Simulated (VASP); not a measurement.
# Pb: interface pinning, by target temperature

Pb, Fm-3m (no. 225), 360 atoms in the cell. PBE, interface pinning; PAW potentials Pb (PBE set).

| Target temperature (K) | Chemical potential of the solid less the liquid's (meV/atom) | Standard error of that difference (meV/atom) | Potential energy of the liquid less the solid's (meV/atom) | Q6 of the solid | Q6 of the liquid | Time (s) |
|---|---|---|---|---|---|---|
| 571 | 4.15 | 0.67 | 30.9 | 0.392 | 0.046 | 439 |
| 601 | 5.99 | 0.97 | 30.1 | 0.376 | 0.049 | 446 |
| 637 | 6.37 | 0.29 | 31.2 | 0.359 | 0.043 | 458 |

Limits: the forces come from a machine-learned force field (ML_FF) trained on 32 atoms, 2x2x2 mesh in a run that isn't shown, not from a calculation at each step.

## Input of the first row

INCAR.step1:
```
SYSTEM = Pb
  ML_LMLFF = .TRUE.
  ML_MODE = run
  IBRION = 0
  ISYM = 0
  ML_OUTBLOCK = 10
  TEBEG = 571
  TEEND = 571
  MDALGO = 3
  ISIF = 3
  LANGEVIN_GAMMA = 5
  LANGEVIN_GAMMA_L = 5
  PMASS = 300
  POTIM = 4.0
  RANDOM_SEED = 467406 0 0
  OFIELD_Q6_NEAR = 3.935
  OFIELD_Q6_FAR = 4.732
  OFIELD_KAPPA = 1
  OFIELD_A = 0
  NSW = 8000
```

INCAR.step2, as INCAR.step1 but for:
```
- TEBEG = 571
- TEEND = 571
- NSW = 8000
+ TEBEG = 1081
+ TEEND = 1081
+ LATTICE_CONSTRAINTS = .FALSE. .FALSE. .TRUE.
+ NSW = 6000
```

INCAR.step3, as INCAR.step2 but for:
```
- TEBEG = 1081
- TEEND = 1081
- NSW = 6000
+ TEBEG = 571
+ TEEND = 571
+ NSW = 8000
```

INCAR.step4, as INCAR.step3 but for:
```
- TEBEG = 571
- TEEND = 571
- ISIF = 3
- LATTICE_CONSTRAINTS = .FALSE. .FALSE. .TRUE.
- NSW = 8000
+ TEBEG = 1081
+ TEEND = 1081
+ ISIF = 2
+ NSW = 6000
```

INCAR.step5, as INCAR.step4 but for:
```
- TEBEG = 1081
- TEEND = 1081
- ISIF = 2
- OFIELD_KAPPA = 1
- OFIELD_A = 0
- NSW = 6000
+ TEBEG = 571
+ TEEND = 571
+ ISIF = 3
+ OFIELD_KAPPA = 346.2
+ OFIELD_A = 0.2187
+ LATTICE_CONSTRAINTS = .FALSE. .FALSE. .TRUE.
+ NSW = 40000
```

KPOINTS:
```
k-points
0
Gamma
  1 1 1
```

ICONST:
```
LA 1 2 0
LA 1 3 0
LA 2 3 0
LR 1 0
LR 2 0
LR 3 0
S 1 0 0 0 0 0 0
S 0 1 0 0 0 0 0
S 0 0 1 0 0 0 0
S 0 0 0 1 -1 0 0
S 0 0 0 3.3333333 0 -1 0
```

POSCAR.step1:
```
Pb
1.0
   14.8501200000      0.0000000000      0.0000000000
    0.0000000000     14.8501200000      0.0000000000
    0.0000000000      0.0000000000     49.5004000000
Pb
360
Direct
    0.0000000000      0.0000000000      0.0000000000
    0.0000000000      0.0000000000      0.1000000000
    0.0000000000      0.0000000000      0.2000000000
    0.0000000000      0.0000000000      0.3000000000
    0.0000000000      0.0000000000      0.4000000000
    0.0000000000      0.0000000000      0.5000000000
    0.0000000000      0.0000000000      0.6000000000
    0.0000000000      0.0000000000      0.7000000000
    0.0000000000      0.0000000000      0.8000000000
    0.0000000000      0.0000000000      0.9000000000
    0.0000000000      0.3333333333      0.0000000000
    0.0000000000      0.3333333333      0.1000000000
    0.0000000000      0.3333333333      0.2000000000
    0.0000000000      0.3333333333      0.3000000000
    0.0000000000      0.3333333333      0.4000000000
    0.0000000000      0.3333333333      0.5000000000
    0.0000000000      0.3333333333      0.6000000000
    0.0000000000      0.3333333333      0.7000000000
    0.0000000000      0.3333333333      0.8000000000
    0.0000000000      0.3333333333      0.9000000000
    0.0000000000      0.6666666667      0.0000000000
    0.0000000000      0.6666666667      0.1000000000
    0.0000000000      0.6666666667      0.2000000000
    0.0000000000      0.6666666667      0.3000000000
    0.0000000000      0.6666666667      0.4000000000
    0.0000000000      0.6666666667      0.5000000000
    0.0000000000      0.6666666667      0.6000000000
    0.0000000000      0.6666666667      0.7000000000
    0.0000000000      0.6666666667      0.8000000000
    0.0000000000      0.6666666667      0.9000000000
    0.3333333333      0.0000000000      0.0000000000
    0.3333333333      0.0000000000      0.1000000000
    0.3333333333      0.0000000000      0.2000000000
    0.3333333333      0.0000000000      0.3000000000
    0.3333333333      0.0000000000      0.4000000000
    0.3333333333      0.0000000000      0.5000000000
    0.3333333333      0.0000000000      0.6000000000
    0.3333333333      0.0000000000      0.7000000000
    0.3333333333      0.0000000000      0.8000000000
    0.3333333333      0.0000000000      0.9000000000
    0.3333333333      0.3333333333      0.0000000000
    0.3333333333      0.3333333333      0.1000000000
    0.3333333333      0.3333333333      0.2000000000
    0.3333333333      0.3333333333      0.3000000000
    0.3333333333      0.3333333333      0.4000000000
    0.3333333333      0.3333333333      0.5000000000
    0.3333333333      0.3333333333      0.6000000000
    0.3333333333      0.3333333333      0.7000000000
    0.3333333333      0.3333333333      0.8000000000
    0.3333333333      0.3333333333      0.9000000000
    0.3333333333      0.6666666667      0.0000000000
    0.3333333333      0.6666666667      0.1000000000
    0.3333333333      0.6666666667      0.2000000000
    0.3333333333      0.6666666667      0.3000000000
    0.3333333333      0.6666666667      0.4000000000
    0.3333333333      0.6666666667      0.5000000000
    0.3333333333      0.6666666667      0.6000000000
    0.3333333333      0.6666666667      0.7000000000
    0.3333333333      0.6666666667      0.8000000000
    0.3333333333      0.6666666667      0.9000000000
    0.6666666667      0.0000000000      0.0000000000
    0.6666666667      0.0000000000      0.1000000000
    0.6666666667      0.0000000000      0.2000000000
    0.6666666667      0.0000000000      0.3000000000
    0.6666666667      0.0000000000      0.4000000000
    0.6666666667      0.0000000000      0.5000000000
    0.6666666667      0.0000000000      0.6000000000
    0.6666666667      0.0000000000      0.7000000000
    0.6666666667      0.0000000000      0.8000000000
[... 239 lines left out ...]
    0.5000000000      0.1666666667      0.8000000000
    0.5000000000      0.1666666667      0.9000000000
    0.5000000000      0.5000000000      0.0000000000
    0.5000000000      0.5000000000      0.1000000000
    0.5000000000      0.5000000000      0.2000000000
    0.5000000000      0.5000000000      0.3000000000
    0.5000000000      0.5000000000      0.4000000000
    0.5000000000      0.5000000000      0.5000000000
    0.5000000000      0.5000000000      0.6000000000
    0.5000000000      0.5000000000      0.7000000000
    0.5000000000      0.5000000000      0.8000000000
    0.5000000000      0.5000000000      0.9000000000
    0.5000000000      0.8333333333      0.0000000000
    0.5000000000      0.8333333333      0.1000000000
    0.5000000000      0.8333333333      0.2000000000
    0.5000000000      0.8333333333      0.3000000000
    0.5000000000      0.8333333333      0.4000000000
    0.5000000000      0.8333333333      0.5000000000
    0.5000000000      0.8333333333      0.6000000000
    0.5000000000      0.8333333333      0.7000000000
    0.5000000000      0.8333333333      0.8000000000
    0.5000000000      0.8333333333      0.9000000000
    0.8333333333      0.1666666667      0.0000000000
    0.8333333333      0.1666666667      0.1000000000
    0.8333333333      0.1666666667      0.2000000000
    0.8333333333      0.1666666667      0.3000000000
    0.8333333333      0.1666666667      0.4000000000
    0.8333333333      0.1666666667      0.5000000000
    0.8333333333      0.1666666667      0.6000000000
    0.8333333333      0.1666666667      0.7000000000
    0.8333333333      0.1666666667      0.8000000000
    0.8333333333      0.1666666667      0.9000000000
    0.8333333333      0.5000000000      0.0000000000
    0.8333333333      0.5000000000      0.1000000000
    0.8333333333      0.5000000000      0.2000000000
    0.8333333333      0.5000000000      0.3000000000
    0.8333333333      0.5000000000      0.4000000000
    0.8333333333      0.5000000000      0.5000000000
    0.8333333333      0.5000000000      0.6000000000
    0.8333333333      0.5000000000      0.7000000000
    0.8333333333      0.5000000000      0.8000000000
    0.8333333333      0.5000000000      0.9000000000
    0.8333333333      0.8333333333      0.0000000000
    0.8333333333      0.8333333333      0.1000000000
    0.8333333333      0.8333333333      0.2000000000
    0.8333333333      0.8333333333      0.3000000000
    0.8333333333      0.8333333333      0.4000000000
    0.8333333333      0.8333333333      0.5000000000
    0.8333333333      0.8333333333      0.6000000000
    0.8333333333      0.8333333333      0.7000000000
    0.8333333333      0.8333333333      0.8000000000
    0.8333333333      0.8333333333      0.9000000000
```

POSCAR.step2:
```
Pb
1.0
   15.4409590000     -0.0000000000      0.0000000000
    0.0000000000     15.4409590000     -0.0000000000
    0.0000000000      0.0000000000     51.4698630000
  Pb
   360
Direct
    0.0491978947      0.0290391647      0.0012684460
    0.0294255333      0.0218503343      0.0924557871
    0.0141297173      0.0004225014      0.1836207589
   -0.0156452310     -0.0100659507      0.2858129715
   -0.0251436594      0.0247473244      0.3968736026
    0.0272322517      0.0418879232      0.4994057705
    0.0100159353      0.0315374508      0.5908605037
    0.0192273139      0.0043197895      0.6947595214
    0.0274289884     -0.0264534022      0.7982862240
    0.0315569488      0.0241868690      0.8925882320
   -0.0081783136      0.3385075593     -0.0022944076
    0.0307117028      0.3915434231      0.0890728708
    0.0495761848      0.3428506348      0.1838243637
   -0.0064201619      0.3331160286      0.3000231025
    0.0306522250      0.3762192623      0.3899271957
   -0.0020592362      0.3475983136      0.4898944111
    0.0430174643      0.3588589289      0.5947881489
    0.0180924618      0.3811772555      0.6916311540
    0.0347907034      0.3919914391      0.7963540371
    0.0162562445      0.3610018434      0.8885996317
    0.0118782199      0.7103987618     -0.0118116535
   -0.0051859208      0.6436273140      0.0917158905
    0.0207939266      0.6749711059      0.1903577303
    0.0119913488      0.6474687890      0.2897585156
   -0.0219148636      0.6869122454      0.4033541448
   -0.0086533201      0.6920524470      0.4931174320
   -0.0217815620      0.6941839576      0.5873826580
    0.0297511840      0.6788054540      0.6874495181
    0.0075663637      0.7180888038      0.7940606238
    0.0318126263      0.6937836054      0.8925692851
    0.3257933418      0.0082770656      0.0029502158
    0.3611489787     -0.0183370529      0.0867181858
    0.3633642134      0.0292940923      0.1997650285
    0.3359005611      0.0144364693      0.2911637121
    0.3158130222      0.0361677205      0.3933858388
    0.3638096108      0.0302846302      0.4975341116
    0.3447595158      0.0159873083      0.5947624318
    0.3427315527      0.0538391509      0.7174125253
    0.3790807810      0.0394397418      0.7900550394
    0.3462052121      0.0348606789      0.8965652863
    0.3568788698      0.3659780947     -0.0021651711
    0.3751267367      0.3290974539      0.0987725010
    0.3587996872      0.3145153081      0.1993254673
    0.3432952546      0.3526578215      0.2918965624
    0.3650940809      0.3847649834      0.4024118968
    0.3287441952      0.3689743055      0.4874551046
    0.3560218660      0.3304929943      0.6051897218
    0.3552871148      0.3742084219      0.6989584034
    0.3472766401      0.3909955818      0.7943438165
    0.3333832738      0.3532914959      0.9017981584
    0.3619072244      0.6874479658     -0.0107978442
    0.3381304915      0.7039402351      0.1038921984
    0.3580502647      0.6978923563      0.2032733598
    0.3128993151      0.6935275161      0.2937795050
    0.3211199501      0.7506001692      0.3840617360
    0.3535054067      0.6795646488      0.5034599023
    0.3410367638      0.6788760100      0.5942272726
    0.3507954956      0.6826464639      0.6929984713
    0.3396460374      0.6796526510      0.8015185815
    0.3482456085      0.6752023302      0.8916214384
    0.7014302071      0.0038824076     -0.0078775252
    0.6900286252     -0.0241575560      0.0942572321
    0.7025045864      0.0131814516      0.2062379065
    0.6744093029      0.0277474492      0.2879395105
    0.6659546613      0.0351516092      0.3877072101
    0.6788092017      0.0375286990      0.4976329813
    0.6865813048      0.0362172668      0.5990215144
    0.7274477194      0.0293104423      0.6988602758
    0.6866636101      0.0544658152      0.7953044931
[... 239 lines left out ...]
    0.4789424268      0.2228181749      0.7834470422
    0.5090951600      0.2169300972      0.9012438288
    0.5287339433      0.5035407270      0.0001826411
    0.5093640971      0.5119799218      0.0825731434
    0.4946742746      0.4624087795      0.1876026582
    0.4894413696      0.5486450086      0.3053587805
    0.5124259269      0.5246340119      0.4003082059
    0.5057822591      0.5085982720      0.4963381735
    0.4984718664      0.5172486631      0.5923069207
    0.5151489436      0.5305234123      0.6978897636
    0.5072025415      0.5271212612      0.7983901852
    0.5167995178      0.4850551977      0.9021751825
    0.5471146366      0.8689558440     -0.0116062280
    0.5462003669      0.8361982376      0.0981056370
    0.5525135425      0.8376648407      0.1996740916
    0.5455072190      0.8248736222      0.2914070666
    0.5079610144      0.8514144313      0.3971617403
    0.5012111456      0.8255918209      0.4951940852
    0.5312144770      0.8570755987      0.5973067343
    0.5202127289      0.8723388685      0.6863011105
    0.4998796500      0.8497939261      0.7927035892
    0.4848936650      0.8503520983      0.9003362224
    0.8668876455      0.1677553218     -0.0001456695
    0.8381400679      0.1751913301      0.1042620165
    0.8441801736      0.2319885892      0.1868738091
    0.8743190497      0.1548548931      0.2966540911
    0.8233062910      0.1897748551      0.3966152318
    0.8474430401      0.1743987903      0.4998817931
    0.8518444335      0.1885515751      0.5890856094
    0.8605566720      0.1844997619      0.6975516021
    0.9046881268      0.1859225280      0.7853985674
    0.8408265420      0.1759318535      0.8905350632
    0.8764478726      0.5292372715     -0.0203184232
    0.8112705835      0.5140740860      0.0979376616
    0.8369708149      0.5017026075      0.2033807310
    0.8497132862      0.5088131403      0.2983782229
    0.8336143161      0.5034699998      0.3881298661
    0.8359835652      0.5242255530      0.4951032917
    0.8672600944      0.5089142268      0.5901635620
    0.8153572447      0.5225591932      0.6981101735
    0.8729136567      0.5288483552      0.8000041674
    0.8707713219      0.5253511822      0.8888628277
    0.8909600723      0.8710103676     -0.0165006880
    0.8324242833      0.8095215416      0.0986505246
    0.8649425500      0.8439152056      0.2018410073
    0.8404364267      0.8097622331      0.2878537066
    0.8217522240      0.8635071949      0.3960451721
    0.8500526889      0.8914694175      0.4926873897
    0.8508696421      0.8746419036      0.5885962850
    0.8295152455      0.8590088176      0.6884083306
    0.8532785624      0.8630608080      0.7801772906
    0.8490934459      0.8533886982      0.8944007672
```

2 further input files aren't shown.

Commands (each step's output is kept before the next begins):
```
cat potpaw_PBE.64/Pb/POTCAR > POTCAR
cp ../ML_FF ML_FF
cp INCAR.step1 INCAR
cp POSCAR.step1 POSCAR
mpirun -np 8 vasp_std > vasp.out
cp CONTCAR POSCAR
cp ../ML_FF ML_FF
# POSCAR: last frame of step 1 in its mean cell
cp INCAR.step2 INCAR
cp POSCAR.step2 POSCAR
mpirun -np 8 vasp_std > vasp.out
cp CONTCAR POSCAR
cp ../ML_FF ML_FF
cp INCAR.step3 INCAR
mpirun -np 8 vasp_std > vasp.out
cp CONTCAR POSCAR
cp ../ML_FF ML_FF
# POSCAR: last frame of step 1 in its mean cell, atoms of the lower half held
cp INCAR.step4 INCAR
cp POSCAR.step4 POSCAR
mpirun -np 8 vasp_std > vasp.out
cp CONTCAR POSCAR
cp ../ML_FF ML_FF
# POSCAR: last frame of the step before, all atoms free; OFIELD_A midway between the solid's and the liquid's Q6
cp INCAR.step5 INCAR
cp POSCAR.step5 POSCAR
mpirun -np 8 vasp_std > vasp.out
```

Changes of the last row against the first:
```
(step 1)
- TEBEG = 571
- TEEND = 571
+ TEBEG = 637
+ TEEND = 637
(step 3)
- TEBEG = 571
- TEEND = 571
+ TEBEG = 637
+ TEEND = 637
(step 5)
- TEBEG = 571
- TEEND = 571
- OFIELD_A = 0.2187
+ TEBEG = 637
+ TEEND = 637
+ OFIELD_A = 0.2011
```

VASP 6.6.1 took 439 s on 8 cores (AMD EPYC 9R45 (Zen 5)), a shared host.
